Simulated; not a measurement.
# Te: the effect of functional

Te:

```
Te
1.0
     4.54136    0.00000    0.00000
    -2.27068    3.93293    0.00000
     0.00000    0.00000    6.04019
Te
3
Cartesian
  1.6599 2.8750 0.0000
  -0.6108 1.0580 4.0268
  1.2216 0.0000 2.0134
```

The cell isn't the ideal one: volume scaled by 1.06.

Alike in all runs:

```yaml
Program: an electronic-structure code
Task: single point
Potentials_or_basis: all-electron LAPW, scalar-relativistic
Cutoff: 204 eV (chosen from the basis error)
Basis_error_allowed: 0.002 eV/atom
k_mesh: 7 × 7 × 5
Occupations: fermi-dirac, width 0.05 eV
Spin: no spin polarisation
```

Problem. One run gave: gap on the mesh 0.61 eV; pressure -3.3 GPa; largest force 0.18 eV/Å. Which functional did it use?
A. PBEsol
B. r2SCAN
C. LDA

Solution. A.

```csv
functional,gap on the mesh (eV),pressure (GPa),largest force (eV/Å)
LDA,0.59,-4.2,0.22
PBEsol,0.61,-3.3,0.18
r2SCAN,0.80,-1.8,0.38
```

Caveats: spin-orbit coupling is left out, which moves the levels of the heavy elements; an odd mesh through Γ misses points on the zone boundary, where band edges often lie.

Wall time of the runs with 3 atoms in the input: LDA single point, 18 s; PBEsol single point, 21 s; r2SCAN single point, 26 s. They ran on 2 threads of AMD EPYC 7R43 (Zen 3). Each time covers all that its run computed. The hosts were shared, and the program was a development build.
